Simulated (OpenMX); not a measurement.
TaRu in OpenMX: the effect of volume scale

TaRu:

```
Ta Ru
1.0
     1.58512   -2.24393    0.00000
     1.58512    2.24393    0.00000
     0.00000    0.00000    3.98878
Ta Ru
1 1
Direct
  0.50000 0.50000 0.50000
  0.00000 0.00000 0.00000
```

The cell comes from a database or a generator and needn't be the stable form of this composition.

Alike in all runs:

| Property | Result |
| --- | --- |
| Program | OpenMX 3.8.5 |
| Task | single point |
| Functional | PBE |
| Potentials or basis | OpenMX 2013 PBE set, Ta7.0-s3p2d2f1, Ru7.0-s3p2d2, grid cutoff 400 Ry |
| k mesh | 7 × 7 × 5 |
| Occupations | fermi-dirac, width 0.05 eV |
| Spin | no spin polarisation |

| volume scale | pressure (GPa) |
| --- | --- |
| 0.88 | 41.4 |
| 0.92 | 24.5 |
| 0.96 | 11.0 |
| 1 | 0.0 |
| 1.04 | ? |
| 1.08 | -16.0 |

Q: What does the run with volume scale 1.04 give?

A: Pressure -8.9 GPa.

Worked out: A parabola through the other rows of the pressure, of slope -195 GPa per unit of volume scale there, gives -9.3 GPa, against the run's -8.9.

Caveats: the basis of atomic orbitals isn't converged, which shifts pressures, moduli and gaps.

Time and hardware: 6 timed runs behind this (PBE single point; inputs of 2 atoms) needed 1.9 to 2.6 min of wall time each (median 2.3 min), on one thread of Arm Neoverse V1. Launch command: `openmx TaRu.dat -nt 1 > TaRu.std`. The hosts were shared with other jobs, which can slow a run.
